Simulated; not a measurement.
A sound run on GdTl (Pm-3m), parallel moments (DFT, PBE, all-electron LAPW, scalar-relativistic):

```yaml
crystal:
  lattice:
    - [3.81356485, 3.81356485, 0.0]
    - [3.81356485, 0.0, 3.81356485]
    - [3.81356485, 0.0, -3.81356485]
  atoms:
    - { symbol: Gd, position: [0.0, 0.0, 0.0], spin: 7.0 }
    - { symbol: Gd, position: [0.0, 0.5, 0.5], spin: 7.0 }
    - { symbol: Tl, position: [0.5, 0.25, 0.75] }
    - { symbol: Tl, position: [0.5, 0.75, 0.25] }
magnetization:
  spin_polarized: true
kpoints:
  mp_grid: { grid: [7, 7, 7] }
scf:
  occupations: { method: fermi_dirac, width: 0.08 }
hamiltonian:
  xc: pbe
  pseudopotentials: { kind: all_electron, lapw: { basis_error: 0.001 } }
output:
  forces: true
  stress: true
  eigenvalues: true
  populations: true
```

It converged in 14 iterations. Site moments (μB): Gd1 7.13, Gd2 7.13, Tl3 -0.02, Tl4 -0.02. Cell moment 14.47 μB. Pressure 1.68 GPa.

The input is then changed, output keys apart:

```diff
-  mp_grid: { grid: [7, 7, 7] }
+  mp_grid: { grid: [4, 4, 4] }
-  xc: pbe
+  xc: lda
```

Task: How does the run end?

Result: The run converged. Free energy -1713935.8309 eV against -1714940.6024 eV (not comparable, since the functional, the files or the filling changed), cell moment 14.57 μB, pressure -3.27 GPa. These settings were drawn wide on purpose, so the numbers show their effect and aren't offered as converged values.
```
Gd: projections on atomic orbitals take those of the free atom 1s2 2s2 2p6 3s2 3p6 3d10 4s2 4p6 4d10 4f7 5s2 5p6 5d1 6s2, of charge +0.00 (hamiltonian.pseudopotentials.projection_atoms)
Tl: projections on atomic orbitals take those of the free atom 1s2 2s2 2p6 3s2 3p6 3d10 4s2 4p6 4d10 4f14 5s2 5p6 5d10 6s2 6p1, of charge +0.00 (hamiltonian.pseudopotentials.projection_atoms)
LAPW: plane waves up to 6.974 Å⁻¹, error target 1.0e-3 eV per atom; small_component_spin mean_spin; Gd in spheres of 1.669 Å, 34 of its electrons in bands, Dirac shells []; Tl in spheres of 1.634 Å, 35 of its electrons in bands, Dirac shells [] (how accurate: hamiltonian.pseudopotentials.lapw.basis_error, Limitations)
Engine: dft
Pseudopotentials: kind: all_electron
Pseudopotential: Gd, LAPW, valence charge 34, lapw/all_electron/scalar/gaussian/Gd, Koelling and Harmon's equation, gaussian nucleus
Pseudopotential: Tl, LAPW, valence charge 35, lapw/all_electron/scalar/gaussian/Tl, Koelling and Harmon's equation, gaussian nucleus
Functional definition: SPW92
  exchange = slater_x
  correlation = pw_c
Crystal: 4 atoms, lattice volume = 110.923 Å³
Basis set: ecut = 185.29483513457623 eV, 609 PW (Γ), exchange–correlation at level 2
Bands: 92, of which v1, the nominal top of the filled ones, is band 69 counted from 1 (68 counted from 0)
[...]
--- Band table (eV; the first three rows and the last of 16) ---
  k-point 0 ↑: bands = ["-254.2691", "-254.2691", "-254.2691", "-254.2691", "-254.2691", "-254.2691", "-126.2681", "-126.2681", "-126.2681", "-126.2681", "-126.2287", "-126.2287", "-126.2287", "-126.2287", "-126.2287", "-126.2287", "-110.1203", "-110.1203", "-93.5294", "-93.5294", "-93.5235", "-93.5235", "-93.5235", "-93.5235", "-93.5235", "-93.5235", "-93.5188", "-93.5188", "-93.5188", "-93.5188" …
  k-point 1 ↑: bands = ["-254.2691", "-254.2691", "-254.2691", "-254.2691", "-254.2691", "-254.2691", "-126.2681", "-126.2681", "-126.2681", "-126.2681", "-126.2287", "-126.2287", "-126.2287", "-126.2287", "-126.2287", "-126.2287", "-110.1203", "-110.1203", "-93.5294", "-93.5294", "-93.5235", "-93.5235", "-93.5235", "-93.5235", "-93.5235", "-93.5235", "-93.5188", "-93.5188", "-93.5188", "-93.5188" …
  k-point 2 ↑: bands = ["-254.2691", "-254.2691", "-254.2691", "-254.2691", "-254.2691", "-254.2691", "-126.2681", "-126.2681", "-126.2681", "-126.2681", "-126.2287", "-126.2287", "-126.2287", "-126.2287", "-126.2287", "-126.2287", "-110.1203", "-110.1203", "-93.5294", "-93.5294", "-93.5235", "-93.5235", "-93.5235", "-93.5235", "-93.5235", "-93.5235", "-93.5188", "-93.5188", "-93.5188", "-93.5188" …
  k-point 7 ↓: bands = ["-248.5556", "-248.5556", "-248.5556", "-248.5556", "-248.5556", "-248.5556", "-120.6456", "-120.6456", "-120.6455", "-120.6455", "-120.6450", "-120.6450", "-120.6450", "-120.6450", "-120.6450", "-120.6450", "-110.1160", "-110.1160", "-93.5292", "-93.5292", "-93.5225", "-93.5225", "-93.5225", "-93.5225", "-93.5225", "-93.5225", "-93.5172", "-93.5172", "-93.5172", "-93.5172" …
--- Löwdin populations: 4 sites ---
  site symbol       q [e]    m [muB]
     0     Gd     63.4801     7.2698
     1     Gd     63.4801     7.2698
     2     Tl     81.4982     0.0179
     3     Tl     81.4982     0.0179
  spilling = 0.000149 (of n_electrons = 290.000000)
```

Of two timed runs behind this (inputs of 4 atoms), the shorter took 42 s of wall time and the longer 1.7 min, on 2 threads of Arm Neoverse N1. Launch command: `dft run input.yaml --threads 2 --pin off --max-ram 6144MiB --backend cpu --events-out ev --progress --plain --runs-dir out`. The hosts were shared, so the times are rough. The program was a development build.
